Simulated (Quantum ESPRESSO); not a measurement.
NbC (Niobocarbide) under changes of volume

One of the cells (11.158 Å³/atom); the others are scaled copies at fixed shape and fractional positions:

```
Nb C
1.0
     0.00000    2.23455    2.23455
     2.23455    0.00000    2.23455
     2.23455    2.23455    0.00000
Nb C
1 1
Direct
  0.00000 0.00000 0.00000
  0.50000 0.50000 0.50000
```

- Program: Quantum ESPRESSO 7.5
- Functional: PBE
- Potentials or basis: SSSP 1.3 efficiency PBE
- Cutoff: 748 eV
- Density cutoff: 5987 eV
- k mesh: 10 × 10 × 10
- Occupations: fermi-dirac, width 0.05 eV
- Spin: no spin polarisation

| volume (Å³/atom) | energy over the lowest point (meV/atom) | pressure (GPa) |
| --- | --- | --- |
| 10.488 | ? | ? |
| 10.711 | 29.79 | 17.4 |
| 10.934 | 10.41 | 10.0 |
| 11.158 | 0.81 | 3.3 |
| 11.381 | 0.00 | -2.6 |
| 11.604 | 7.14 | -8.1 |
| 11.827 | 21.44 | -12.9 |

Q: What does the run at 10.488 Å³/atom give?

A: Energy over the lowest point 60.02 meV/atom; pressure 25.6 GPa.

Worked out: A Birch-Murnaghan fit of order 3 (a polynomial in V^(-2/3)) to the other rows has its minimum at 11.29 Å³/atom with B0 = V·E''(V) = 300 GPa and B' = 4.2. It gives 59.96 meV/atom at 10.488 Å³/atom, against the run's 60.02, and -dE/dV = 25.8 GPa, against 25.6.

Energies are extrapolated to zero smearing.

Timing: 7 timed runs behind this (PBE single point; inputs of 2 atoms) took 22 to 38 s of wall time each (median 24 s), on one thread of AMD EPYC 7R43 (Zen 3). Launch command: `OMP_NUM_THREADS=1 pw.x -in pw.in > pw.out`. The hosts were shared with other jobs, which can slow a run.
